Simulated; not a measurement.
# YCu (Pm-3m): further runs

One crystal, YCu, is run at these levels: PBE; tasks: relaxation of cell and atoms.

Program: an electronic-structure code. These are calculated values, not measurements. Logs are shortened: lines on timing, memory, paths and dates and some standing lists are left out, and cuts for length are marked.

## 1. The structure

Symmetry: Pm-3m, No. 221, cubic system. Conventional cell: a = 3.458 Å, b = 3.458 Å, c = 3.458 Å, α = 90.00°, β = 90.00°, γ = 90.00°. Y (site symmetry m-3m) has 8 Cu at 2.99 Å as nearest neighbours. Cu (site symmetry m-3m) has 8 Y at 2.99 Å as nearest neighbours.

The cell comes from a database or a generator and needn't be the stable form of this composition.

## 2. Relaxation of cell and atoms, PBE, target pressure 2 GPa, at which the enthalpy is minimised

Input file input.yaml:

```yaml
crystal:
  lattice:
    - [3.45811539, 0.0, 0.0]
    - [0.0, 3.45811539, 0.0]
    - [0.0, 0.0, 3.45811539]
  atoms:
    - { symbol: "Y", position: [0.0, 0.0, 0.0] }
    - { symbol: Cu, position: [0.5, 0.5, 0.5] }
kpoints:
  mp_grid: { grid: [8, 8, 8] }
scf:
  occupations: { method: fermi_dirac, width: 0.05 }
hamiltonian:
  xc: pbe
  pseudopotentials: { kind: all_electron, lapw: { basis_error: 0.001 } }
output:
  forces: true
  stress: true
relax:
  f_tol: 0.01
  max_steps: 60
  cell: { p_target: 2.0 }
```

Potentials or basis: all-electron LAPW, scalar-relativistic.

Launch:

```bash
dft run input.yaml --threads 1 --pin off --max-ram 3072MiB --backend cpu --events-out ev --progress --plain --runs-dir out
```

What it wrote:

```text
Warning: RAYON_NUM_THREADS=1 ignored (pool sized by the plan → 1); use --threads N
The last accepted step is kept in <dir> (removed where the run ends without a failure and the disk answers)
LAPW: plane waves up to 7.390 Å⁻¹, error target 1.0e-3 eV per atom; small_component_spin mean_spin; Cu in spheres of 1.480 Å, 19 of its electrons in bands, Dirac shells []; Y in spheres of 1.425 Å, 27 of its electrons in bands, Dirac shells [] (how accurate: hamiltonian.pseudopotentials.lapw.basis_error, Limitations)
Engine: dft, x86_64-unknown-linux-gnu
Pseudopotentials: kind: all_electron
Pseudopotential: Y, LAPW, valence charge 27, lapw/all_electron/scalar/gaussian/Y, Koelling and Harmon's equation, gaussian nucleus
Pseudopotential: Cu, LAPW, valence charge 19, lapw/all_electron/scalar/gaussian/Cu, Koelling and Harmon's equation, gaussian nucleus
Functional definition: PBE
  parameter kappa = 0.804
  parameter beta = 0.06672455060314922
  exchange = pbe_x(kappa = kappa, mu = beta*pi^2/3)
  correlation = pbe_c(beta = beta)
Crystal: 2 atoms, lattice volume = 41.354 Å³
Basis set: ecut = 208.05993200376696 eV, 257 PW (Γ), exchange–correlation at level 2
Bands: 28, of which v1, the nominal top of the filled ones, is band 23 counted from 1 (22 counted from 0)
Symmetry: 48 space group operations
Space group: Pm-3m (ITA 221), of the structure as read, at distance tolerance 3.5e-5 Å
k-points: 35 of 512
Non-local potential: Y, projectors of the file, none
Non-local potential: Cu, projectors of the file, none
Initial density: superposition of atomic densities (chi_scale 0.1, normalization cell, long waves kept (reshape's long-wave potential 0.00 eV rms))
Initial wavefunctions: plane waves of lowest kinetic energy (no species holds an atomic orbital)
Functional: x = pbe(κ = 0.804, μ = 0.2195149727645171), c = pbe(β = 0.06672455060314922)
iter 1 solved again at ethr=3.26e-3 eV; its pass at ethr=1.00e-1 eV (dr2=1.50e0 eV) is discarded
SCF iter   1: F=—  HF=-137156.084348 eV  |F-HF|=—  |Δ(HF+E_count)|=         —  Δρ=4.84e-2  dr2=1.50e0  ethr=3.26e-3  ⟨swp⟩=2.0  Hψ=6177  notcnv=0
preconditioner: auto → Kerker (q_TF=auto, 2.777 Å⁻¹)  [metal: Δε(μ)=0.071 eV  Ē_g=10.989 eV  σ=0.050 eV  W_gap=0.34  n_scr=18 (ndim 8)  ℏωp=25.8 eV  f_vac=0.000  D(μ)=1.62/eV (n_scr^D=18)]
SCF iter   2: F=—  HF=-137168.447760 eV  |F-HF|=—  |Δ(HF+E_count)|=    1.24e1  Δρ=5.23e-2  dr2=2.34e0  ethr=3.26e-3  ⟨swp⟩=3.0  Hψ=3295  notcnv=0
SCF iter   3: F=—  HF=-137158.055881 eV  |F-HF|=—  |Δ(HF+E_count)|=    1.04e1  Δρ=3.76e-2  dr2=1.28e0  ethr=3.26e-3  ⟨swp⟩=2.0  Hψ=2835  notcnv=0
SCF iter   4: F=—  HF=-137154.176708 eV  |F-HF|=—  |Δ(HF+E_count)|=    3.88e0  Δρ=1.37e-2  dr2=1.78e-1  ethr=2.77e-3  ⟨swp⟩=2.3  Hψ=2846  notcnv=0
SCF iter   5: F=—  HF=-137154.202391 eV  |F-HF|=—  |Δ(HF+E_count)|=   2.57e-2  Δρ=9.07e-3  dr2=8.33e-2  ethr=3.88e-4  ⟨swp⟩=2.0  Hψ=3115  notcnv=0
SCF iter   6: F=—  HF=-137154.120965 eV  |F-HF|=—  |Δ(HF+E_count)|=   8.14e-2  Δρ=3.64e-3  dr2=1.27e-2  ethr=1.81e-4  ⟨swp⟩=2.0  Hψ=2905  notcnv=0
SCF iter   7: F=—  HF=-137154.121550 eV  |F-HF|=—  |Δ(HF+E_count)|=   5.85e-4  Δρ=1.68e-3  dr2=1.94e-3  ethr=2.76e-5  ⟨swp⟩=2.0  Hψ=2963  notcnv=0
SCF iter   8: F=—  HF=-137154.119541 eV  |F-HF|=—  |Δ(HF+E_count)|=   2.01e-3  Δρ=1.27e-3  dr2=1.38e-3  ethr=4.23e-6  ⟨swp⟩=2.0  Hψ=2963  notcnv=0
SCF iter   9: F=—  HF=-137154.118203 eV  |F-HF|=—  |Δ(HF+E_count)|=   1.34e-3  Δρ=6.60e-4  dr2=4.08e-4  ethr=2.99e-6  ⟨swp⟩=2.0  Hψ=2962  notcnv=0
iter 10 solved again at ethr=1.40e-9 eV; its pass at ethr=8.87e-7 eV (dr2=6.45e-7 eV) is discarded
SCF iter  10: F=—  HF=-137154.117883 eV  |F-HF|=—  |Δ(HF+E_count)|=   3.20e-4  Δρ=3.82e-5  dr2=6.46e-7  ethr=1.40e-9  ⟨swp⟩=2.9  Hψ=5064  notcnv=0
SCF iter  11: F=—  HF=-137154.117881 eV  |F-HF|=—  |Δ(HF+E_count)|=   1.67e-6  Δρ=2.01e-5  dr2=2.39e-7  ethr=1.40e-9  ⟨swp⟩=2.1  Hψ=2966  notcnv=0
SCF iter  12: F=-137154.117881 eV  HF=-137154.117881 eV  |F-HF|=4.57e-8  |Δ(HF+E_count)|=   7.39e-9  Δρ=4.95e-6  dr2=1.52e-8  ethr=5.20e-10  ⟨swp⟩=2.0  Hψ=2963  notcnv=0
SCF 1 converged in 12 iterations: F = -137154.117881 eV  dr2 = 1.52e-8
relax step   1: F+E_penalty+E_count = -137154.11788117 eV  Δ(F+E_penalty+E_count) = +0.000e0 eV  max|allowed force component| = 2.535e-30 eV/Å  Δτ_max = 0.0000 Å  P = +1.383 GPa  Ω = 41.354 Å³  (12 SCF iters, accepted)
Crystal: 2 atoms, lattice volume = 40.797 Å³
Basis set: ecut = 209.95027803403403 eV, 257 PW (Γ), exchange–correlation at level 2
Initial density: handed on by an earlier stage of this run
Initial wavefunctions: those handed on with the density
iter 1 solved again at ethr=7.44e-7 eV; its pass at ethr=1.00e-1 eV (dr2=3.42e-4 eV) is discarded
SCF iter   1: F=—  HF=-137154.111432 eV  |F-HF|=—  |Δ(HF+E_count)|=         —  Δρ=5.45e-4  dr2=2.56e-4  ethr=7.44e-7  ⟨swp⟩=4.0  Hψ=5022  notcnv=0
preconditioner: auto → Kerker (q_TF=auto, 2.783 Å⁻¹)  [metal: Δε(μ)=0.015 eV  Ē_g=11.880 eV  σ=0.050 eV  W_gap=0.07  n_scr=18 (ndim 8)  ℏωp=26.0 eV  f_vac=0.000  D(μ)=1.75/eV (n_scr^D=18)]
SCF iter   2: F=—  HF=-137154.111747 eV  |F-HF|=—  |Δ(HF+E_count)|=   3.15e-4  Δρ=3.66e-4  dr2=7.61e-5  ethr=5.58e-7  ⟨swp⟩=2.9  Hψ=3016  notcnv=0  recentre
SCF iter   3: F=—  HF=-137154.111298 eV  |F-HF|=—  |Δ(HF+E_count)|=   4.49e-4  Δρ=2.84e-4  dr2=7.31e-5  ethr=1.66e-7  ⟨swp⟩=3.0  Hψ=3125  notcnv=0
SCF iter   4: F=—  HF=-137154.111267 eV  |F-HF|=—  |Δ(HF+E_count)|=   3.09e-5  Δρ=1.00e-4  dr2=9.45e-6  ethr=1.59e-7  ⟨swp⟩=2.0  Hψ=2963  notcnv=0
iter 5 solved again at ethr=8.36e-10 eV; its pass at ethr=2.05e-8 eV (dr2=3.85e-7 eV) is discarded
SCF iter   5: F=—  HF=-137154.111267 eV  |F-HF|=—  |Δ(HF+E_count)|=   5.95e-7  Δρ=2.29e-5  dr2=3.84e-7  ethr=8.36e-10  ⟨swp⟩=2.0  Hψ=4983  notcnv=0
SCF iter   6: F=—  HF=-137154.111267 eV  |F-HF|=—  |Δ(HF+E_count)|=   2.34e-8  Δρ=9.18e-6  dr2=5.56e-8  ethr=8.35e-10  ⟨swp⟩=2.0  Hψ=2962  notcnv=0
SCF iter   7: F=-137154.111267 eV  HF=-137154.111267 eV  |F-HF|=3.26e-8  |Δ(HF+E_count)|=   1.37e-8  Δρ=4.92e-6  dr2=1.46e-8  ethr=1.21e-10  ⟨swp⟩=2.0  Hψ=2962  notcnv=0
SCF 2 converged in 7 iterations: F = -137154.111267 eV  dr2 = 1.46e-8
relax step   2: F+E_penalty+E_count = -137154.11126660 eV  Δ(F+E_penalty+E_count) = +6.615e-3 eV  max|allowed force component| = 7.560e-31 eV/Å  Δτ_max = 0.0000 Å  P = +2.432 GPa  Ω = 40.797 Å³  (7 SCF iters, accepted)
Crystal: 2 atoms, lattice volume = 41.024 Å³
Basis set: ecut = 209.17366391235802 eV, 257 PW (Γ), exchange–correlation at level 2
iter 1 solved again at ethr=1.25e-7 eV; its pass at ethr=1.00e-1 eV (dr2=5.77e-5 eV) is discarded
SCF iter   1: F=—  HF=-137154.114435 eV  |F-HF|=—  |Δ(HF+E_count)|=         —  Δρ=2.18e-4  dr2=4.12e-5  ethr=1.25e-7  ⟨swp⟩=4.1  Hψ=5034  notcnv=0
preconditioner: auto → Kerker (q_TF=auto, 2.781 Å⁻¹)  [metal: Δε(μ)=0.027 eV  Ē_g=11.868 eV  σ=0.050 eV  W_gap=0.13  n_scr=18 (ndim 8)  ℏωp=25.9 eV  f_vac=0.000  D(μ)=1.76/eV (n_scr^D=18)]
SCF iter   2: F=—  HF=-137154.114483 eV  |F-HF|=—  |Δ(HF+E_count)|=   4.83e-5  Δρ=1.43e-4  dr2=1.18e-5  ethr=8.95e-8  ⟨swp⟩=2.9  Hψ=3011  notcnv=0  recentre
SCF iter   3: F=—  HF=-137154.114414 eV  |F-HF|=—  |Δ(HF+E_count)|=   6.93e-5  Δρ=1.17e-4  dr2=1.23e-5  ethr=2.56e-8  ⟨swp⟩=3.0  Hψ=3127  notcnv=0
SCF iter   4: F=—  HF=-137154.114408 eV  |F-HF|=—  |Δ(HF+E_count)|=   6.05e-6  Δρ=4.04e-5  dr2=1.51e-6  ethr=2.56e-8  ⟨swp⟩=2.0  Hψ=2962  notcnv=0
iter 5 solved again at ethr=2.12e-10 eV; its pass at ethr=3.29e-9 eV (dr2=9.74e-8 eV) is discarded
SCF iter   5: F=-137154.114408 eV  HF=-137154.114408 eV  |F-HF|=1.39e-8  |Δ(HF+E_count)|=   7.28e-8  Δρ=1.04e-5  dr2=9.72e-8  ethr=2.12e-10  ⟨swp⟩=2.0  Hψ=4983  notcnv=0
SCF 3 converged in 5 iterations: F = -137154.114408 eV  dr2 = 9.72e-8
relax step   3: F+E_penalty+E_count = -137154.11440753 eV  Δ(F+E_penalty+E_count) = -3.141e-3 eV  max|allowed force component| = 3.287e-31 eV/Å  Δτ_max = 0.0000 Å  P = +1.995 GPa  Ω = 41.024 Å³  (5 SCF iters, accepted)
iter 1 solved again at ethr=9.10e-11 eV; its pass at ethr=1.00e-1 eV (dr2=4.18e-8 eV) is discarded
SCF iter   1: F=—  HF=-137154.114409 eV  |F-HF|=—  |Δ(HF+E_count)|=         —  Δρ=6.55e-6  dr2=3.90e-8  ethr=9.10e-11  ⟨swp⟩=4.3  Hψ=4947  notcnv=0
preconditioner: auto → Kerker (q_TF=auto, 2.781 Å⁻¹)  [metal: Δε(μ)=0.027 eV  Ē_g=11.863 eV  σ=0.050 eV  W_gap=0.13  n_scr=18 (ndim 8)  ℏωp=25.9 eV  f_vac=0.000  D(μ)=1.76/eV (n_scr^D=18)]
SCF iter   2: F=—  HF=-137154.114408 eV  |F-HF|=—  |Δ(HF+E_count)|=   9.81e-7  Δρ=7.94e-6  dr2=6.27e-8  ethr=8.48e-11  ⟨swp⟩=2.5  Hψ=2984  notcnv=0
SCF iter   3: F=-137154.114408 eV  HF=-137154.114408 eV  |F-HF|=4.96e-8  |Δ(HF+E_count)|=   1.05e-8  Δρ=3.77e-6  dr2=1.23e-8  ethr=8.48e-11  ⟨swp⟩=2.0  Hψ=2962  notcnv=0
SCF 4 converged in 3 iterations: F = -137154.114408 eV  dr2 = 1.23e-8
relax step   4: F+E_penalty+E_count = -137154.11440768 eV  Δ(F+E_penalty+E_count) = -1.520e-7 eV  max|allowed force component| = 5.095e-31 eV/Å  Δτ_max = 0.0000 Å  P = +1.995 GPa  Ω = 41.024 Å³  stress off target by 5.16e-3 GPa  SCF on the basis re-selected at this cell (its energy is not comparable with the rows above)  (3 SCF iters)
basis re-selected at this cell: Δ(F+E_penalty+E_count) = -1.520e-7 eV, ΔP = -0.000 GPa vs the last step (what re-selecting the basis moved, after the strain that the cell walked since its last selection, with what the two solves' SCF thresholds leave and, on support functions, any second-order correction that the steps lacked; it is no measure of the basis error at this ecutwfc). This SCF's stress stands 5.16e-3 GPa from its target on what of the cell is left free (relax.cell.stress_tol is 5.00e-2 GPa) and its largest allowed force component is 5.09e-31 eV/Å (relax.f_tol is 1.00e-2 eV/Å): within both
SCF converged after 3 iterations
Free energy (F): -137154.114408 eV
Harris-Foulkes:  -137154.114408 eV  (|F-HF|=4.96e-8)
Internal energy: -137154.100557 eV  (E = F + TS)
E sigma→0 (E₀):  -137154.107482 eV
Entropy (-TS):   -0.013850 eV (-6.925 meV/atom)
Fermi energy:    13.786819 eV
--- Per-component energies (eV) ---
  E_band       = -3419.846082
  E_kinetic    = 140810.185928
  E_xc         = -4825.525217
  E_electrostatic = -273138.761267  (all electrons and nuclei)
  E_smearing   = -0.013850  (= −TS)
  E_closure    = 0.000000  (closes the sum)
  E_atoms      = -137145.264356  (free atoms, spherical and without spin; not in F)
  Σ components = -137154.114408   (vs F -137154.114408, Δ=0.00e0)
  Basis errors (estimates in eV, not in F): energy 2.3e-4 per atom: plane waves 2.0e-4 (1.1e-4 summed), levels above the bands 2.5e-40, relativity 3.0e-8, radial functions 2.8e-5, core shells 1.3e-6; eigenvalues (radial functions only) 6.1e-7; not estimated: angular momenta, meshes, grids; target (lapw.basis_error) 1.0e-3; muffin-tin radii Cu 1.476 Å, Y 1.421 Å
--- Forces (eV/Å), atoms counted from 1 ---
  atom   1  Y     -0.00000000    -0.00000000    -0.00000000
  atom   2  Cu    -0.00000000     0.00000000    -0.00000000
  max |Σ_I F_I| component: 1.08e-30 eV/Å
--- Stress (GPa, compression-positive) ---
        1.994843      -0.000000       0.000000
       -0.000000       1.994843      -0.000000
        0.000000      -0.000000       1.994843
  P = ⅓ Tr σ = 1.9948 GPa (19.948 kbar)
--- Relaxed structure (3 steps of the walk, 3 accepted, 1 SCFs on fresh bases) ---
  F+E_penalty+E_count = -137154.11440768 eV   max|allowed force component| = 5.095e-31 eV/Å   (the final SCF, on the basis selected at the relaxed cell)
  cell:  # Å, volume = 41.0242 Å³
    - [3.4488968446850032, -2.407412430484045e-35, 3.209883240645393e-35]
    - [-2.407412430484045e-35, 3.4488968446850032, 0.0]
    - [3.209883240645393e-35, 0.0, 3.4488968446850032]
  atoms:
    - { symbol: Y, position: [-7.922142454799845e-38, 5.801359408667305e-37, -5.276305645263442e-49] }
    - { symbol: Cu, position: [0.5, 0.5, 0.5] }
```

Run time: 55 s. Hardware: 1 thread of AMD EPYC (Zen 3), shared host; peak memory 0.34 GiB.

What came out:

```
Free energy                                            : -137154.1144 eV
Relaxed volume                                         : 20.51 Å³/atom
Relaxed cell                                           : a = 3.449 Å, b = 3.449 Å, c = 3.449 Å, α = 90.00°, β = 90.00°, γ = 90.00°
Space group after relaxing (to 0.05 Å)                 : Pm-3m (No. 221)
Energy change on relaxing (the enthalpy is what falls) : +1.7 meV/atom
Ionic steps                                            : 4
Pressure after relaxing                                : 2.0 GPa
```

Step by step:
```tsv
step	energy change (eV)	largest force (eV/Å)	volume (Å³)
1	0.0000	0.0000	41.35
2	0.0066	0.0000	40.80
3	0.0035	0.0000	41.02
4	0.0035	0.0000	41.02
```

Final structure:
```xyz
2
Lattice="3.4489 0.0000 0.0000 0.0000 3.4489 0.0000 0.0000 0.0000 3.4489" Properties=species:S:1:pos:R:3 pbc="T T T"
Y     0.0000    0.0000    0.0000
Cu    1.7244    1.7244    1.7244
```

(Part 1 of 2 ends here.)
